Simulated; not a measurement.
Runs of the program on HfTe2. Symmetry: P-3m1, No. 164, trigonal system. Conventional cell: a = 3.992 Å, b = 3.992 Å, c = 7.032 Å, α = 90.00°, β = 90.00°, γ = 120.00°. Around Hf (site symmetry -3m) lie 6 Te at 2.89 Å. Around Te (site symmetry 3m) lie 3 Hf at 2.89 Å. The cell is a database's computed one.

```csv
task,level,cell,k mesh,smearing,points for each segment of the path,mesh quality,gap on the mesh (eV),pressure (GPa),largest force (eV/Å)
band structure,HSEsol,as given,4 × 4 × 2,fermi-dirac 0.05 eV,4,coarse,none,(b),0.11
relaxation of cell and atoms,B3LYP+D4,relaxed,5 × 5 × 3,gaussian 0.05 eV,-,not flagged,0.71,0.0,-
phonons,PBEsol,as given,6 × 6 × 3,fermi-dirac 0.05 eV,-,not flagged,none,-,-
band structure,HSE03,as given,4 × 4 × 2,fermi-dirac 0.05 eV,4,coarse,none,0.4,(c)
band structure,HF,as given,4 × 4 × 2,fermi-dirac 0.05 eV,4,coarse,5.09,7.8,0.31
band structure,PBEsol0,as given,4 × 4 × 2,fermi-dirac 0.05 eV,4,coarse,0.66,(a),0.19
```

Alike in all rows: potentials or basis built-in PAW; no spin polarisation; cutoff (eV) 420.

Task: Estimate the missing entries.

Result: (a) -0.9; (b) -1.4; (c) 0.08.

Caveats: some runs use coarse meshes; the PAW data sets come from PBE, with cores solved anew for the run's functional, which leaves a small shift of forces and pressure; spin-orbit coupling is left out, which moves the levels of the heavy elements (some runs); the thresholds are loose for stress (some runs); odd divisions of the mesh miss points on the zone boundary, where band edges often lie, so the gap on the mesh can be too wide (some runs); the plane-wave basis is chosen anew once the cell has moved, so the energies of steps on either side of that aren't comparable (some runs); this functional lacks dispersion, which binds the layers, so the pressure and a relaxed spacing across them are unreliable (some runs).

A k mesh can miss the band edges, and the runs leave out spin-orbit coupling on Hf, Te.

A gap of «none» marks a metal or a gap under the smearing width.

Runs at the PBE level aren't shown here.

Wall-clock times: PBEsol phonon run, 59 s; HSEsol band structure (3 atoms), 8.4 min; PBEsol0 band structure (3 atoms), 8.6 min; HF band structure (3 atoms), 8.9 min; HSE03 band structure (3 atoms), 9.6 min; B3LYP+D4 cell relaxation (3 atoms), 11 min. They ran on 2 threads of Intel Xeon at 2.5 GHz (Skylake/Cascade Lake). Launch command: `dft run input.yaml --threads 2 --pin off --max-ram 5632MiB --backend cpu --events-out ev --progress --plain --runs-dir out`. The times give a sense of scale, and aren't a controlled comparison. The hosts were shared, and the program was a development build.
